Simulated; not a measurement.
**Two inputs for SiO2 with arsenic replacing Si**

Cell: a supercell of SiO2 (quartz type, P3_221) built from a refined structure from the COD, with the ions relaxed around the defect (PBE).

```cif
data_structure
_symmetry_space_group_name_H-M 'P 1'
_symmetry_Int_Tables_number 1
_cell_length_a 8.5154
_cell_length_b 8.5154
_cell_length_c 10.8168
_cell_angle_alpha 90.000
_cell_angle_beta 90.000
_cell_angle_gamma 120.000
_cell_volume 679.26
loop_
_atom_site_label
_atom_site_type_symbol
_atom_site_fract_x
_atom_site_fract_y
_atom_site_fract_z
_atom_site_occupancy
As1 As 0.17711 0.87186 0.32949 1
Si2 Si 0.15068 0.83953 0.83406 1
Si3 Si 0.48870 0.50947 0.33069 1
Si4 Si 0.48779 0.51364 0.83361 1
Si5 Si 0.81651 0.17576 0.33163 1
Si6 Si 0.82259 0.17911 0.83193 1
Si7 Si 0.15344 0.30558 0.16680 1
Si8 Si 0.16229 0.33042 0.67249 1
Si9 Si 0.49372 0.97013 0.15856 1
Si10 Si 0.48468 0.97510 0.66564 1
Si11 Si 0.82669 0.64260 0.16648 1
Si12 Si 0.81745 0.64138 0.66590 1
Si13 Si 0.35303 0.17294 0.00024 1
Si14 Si 0.35290 0.18709 0.51227 1
Si15 Si 0.70930 0.84905 0.99647 1
Si16 Si 0.68450 0.84283 0.49929 1
Si17 Si 0.02239 0.50658 0.00075 1
Si18 Si 0.02168 0.51244 0.49625 1
O19 O 0.17620 0.04900 0.42852 1
O20 O 0.21944 0.03830 0.89354 1
O21 O 0.56023 0.70950 0.38848 1
O22 O 0.57659 0.71652 0.88942 1
O23 O 0.89322 0.37939 0.38646 1
O24 O 0.88548 0.37571 0.89316 1
O25 O 0.28912 0.81265 0.20022 1
O26 O 0.28390 0.84959 0.72306 1
O27 O 0.62222 0.51797 0.21938 1
O28 O 0.61567 0.51063 0.72219 1
O29 O 0.95139 0.17886 0.22329 1
O30 O 0.95833 0.19522 0.72100 1
O31 O 0.48648 0.10238 0.05202 1
O32 O 0.47837 0.10221 0.55490 1
O33 O 0.83516 0.77315 0.05342 1
O34 O 0.81304 0.77243 0.55856 1
O35 O 0.14840 0.42790 0.05294 1
O36 O 0.15236 0.44198 0.55367 1
O37 O 0.22984 0.17620 0.11526 1
O38 O 0.25950 0.21581 0.63407 1
O39 O 0.58741 0.85809 0.10792 1
O40 O 0.55310 0.84392 0.60812 1
O41 O 0.90047 0.51285 0.11487 1
O42 O 0.89219 0.51618 0.60579 1
O43 O 0.28713 0.43685 0.27492 1
O44 O 0.28835 0.46529 0.78249 1
O45 O 0.61387 0.09984 0.27377 1
O46 O 0.62018 0.10038 0.77575 1
O47 O 0.94873 0.76947 0.28242 1
O48 O 0.94933 0.76586 0.77738 1
O49 O 0.48459 0.37411 0.43867 1
O50 O 0.47425 0.37411 0.94155 1
O51 O 0.80894 0.04534 0.44387 1
O52 O 0.83353 0.04887 0.93764 1
O53 O 0.16035 0.71578 0.44375 1
O54 O 0.15002 0.70561 0.94139 1
```

Atoms are numbered from 1 in the order listed; like atoms form one site, named after its first atom.

Reference run. The numbers come from a DFT calculation (PBE, plane waves and PAW, scalar-relativistic, collinear spin, 420 eV cutoff, Γ-centred 3×3×2 k-points, Fermi–Dirac smearing 0.01 eV). Start moments as typed (μB): 1 on each As, none on the rest.

**Question.** The input is changed as follows: `magnetization`: {spin_polarized: true} → not typed. What happens to V_zz (10²¹ V/m²) and η?

**Answer.** 

| site | atom | V_zz reference | η reference | V_zz changed | η changed |
| --- | --- | --- | --- | --- | --- |
| As | 1 | -10.23 | 0.66 | -9.33 | 0.70 |
| Si9 | 9 | 0.92 | 0.77 | 0.93 | 0.76 |
| Si14 | 14 | 0.46 | 0.15 | 0.47 | 0.16 |
| Si18 | 18 | -0.34 | 0.85 | -0.34 | 0.83 |
| O19 | 19 | 9.52 | 0.78 | 9.50 | 0.79 |
| O25 | 25 | 8.75 | 0.99 | -8.75 | 0.98 |
| O37 | 37 | 9.18 | 0.35 | 9.17 | 0.35 |
| O38 | 38 | 8.65 | 0.41 | 8.63 | 0.40 |
| O39 | 39 | 9.04 | 0.26 | 9.03 | 0.25 |
| O45 | 45 | 9.50 | 0.31 | 9.49 | 0.31 |
| O47 | 47 | 12.54 | 0.33 | 12.48 | 0.33 |
| O53 | 53 | 12.96 | 0.32 | 12.98 | 0.32 |

The largest change of V_zz along a kept axis is on As, from -10.23 to -9.33. In per cent, |V_zz| changes by -9 on As, 0 on O (all sites that start above 2, bar those whose gradient vanishes or changes sign or whose main axis turns by over 40°). On O25 the largest principal value lies along another axis in the second run, so the two V_zz can't be compared directly. The table leaves out 42 of the 54 sites, with |V_zz| up to 9.79; their tensors move by 0.02 at most along any direction. The statements above cover all sites. The gap closes in the changed run, so its gradients also hang on the k-mesh and the smearing. The absolute magnetisation of the cell goes from 1.1 to 0.0 μB. In the changed run spin polarisation is off in a crystal that carries moments, so its values aren't converged ones.

On the reference run: The defect repeats with the cell of 54 atoms, so it feels its images: sites between two images don't show the values beside a lone defect, and zeros or small values of η there can come from the images' arrangement. O and Si carry a gradient in the pure host already, so the values there aren't the defect's effect alone. The centre was started off its lattice site, so that it could distort. With a gap of 0.9 eV on this mesh, small gradients can still move by 0.1 × 10²¹ V/m² or more as the k-mesh gets denser. The run lost most of its start moments on As; a state with other moments may lie lower.

Of two timed runs behind this (inputs of 54 atoms), the shorter needed 3 min of wall time and the longer 12 min, on 4 threads of Arm Neoverse V2 or Intel Xeon Platinum 8488C (Sapphire Rapids). Launch command: `dft run input.yaml --threads 4 --pin off --max-ram 10240MiB --backend cpu --events-out ev --progress --plain --runs-dir out`. The machines were shared, and the program was a development build.
